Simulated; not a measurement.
CaTi2O5: 47Ti nuclear quadrupole resonance

Cell: a Materials Project structure (computed, not necessarily an observed phase), atoms as given.

```
Ca Ti O
1.0
     1.90770   -5.55021    0.00000
     1.90770    5.55021    0.00000
     0.00000    0.00000   11.50554
Ca Ti O
2 4 10
Direct
  0.09848 0.90152 0.25000
  0.90152 0.09848 0.75000
  0.79511 0.20489 0.09688
  0.20489 0.79511 0.90312
  0.20489 0.79511 0.59688
  0.79511 0.20489 0.40313
  0.28547 0.71453 0.75000
  0.71453 0.28547 0.25000
  0.75894 0.24106 0.57572
  0.24106 0.75894 0.42428
  0.24106 0.75894 0.07572
  0.75894 0.24106 0.92428
  0.94561 0.05439 0.12083
  0.05439 0.94561 0.87917
  0.94561 0.05439 0.37917
  0.05439 0.94561 0.62083
```

Atoms are numbered from 1 in the order listed; like atoms form one site, named after its first atom.

Level of theory: DFT, r2SCAN, plane waves and PAW, scalar-relativistic, 500 eV cutoff, Γ-centred 6×6×2 k-points, Fermi–Dirac smearing 0.02 eV.

47Ti: I = 5/2, Q = 302.0 mb (year-2017 value). Static lattice, zero field.

(1) At which frequencies do the 47Ti NQR lines lie?

(2) And for Ti-49 (I = 7/2, Q = 247.0 mb) on Ti?

Answers

(1) For I = 5/2 and η = 0 the lines are 3|C_Q|/20 and twice that; η pulls their ratio below 2. At large η the states mix, and weaker lines appear at sums of the main ones; lines under 5 % of the strongest are left out.

| site | atoms | V_zz (10²¹ V/m²) | C_Q (MHz) | η | line frequencies (MHz) |
| --- | --- | --- | --- | --- | --- |
| Ti | 3, 4, 5, 6 | -1.59 | -11.6 | 0.75 | 2.57, 3.20, 5.77 |

(2) C_Q scales with Q to -9.48 MHz, with lines at 1.23, 1.46, 1.91, 2.69 MHz.

At this cell the principal stresses reach 6 GPa in size with r2SCAN, which can matter for small gradients. The largest force is 0.8 eV/Å, so the atoms aren't at the calculated equilibrium and relaxing them would move these values.

The run behind this (16 atoms in its input) took 3.2 min (wall time) on one thread of Arm Neoverse N1. Command: `dft run input.yaml --threads 1 --pin off --max-ram 2560MiB --backend cpu --events-out ev --progress --plain --runs-dir out`. The host was shared, and the program was a development build.
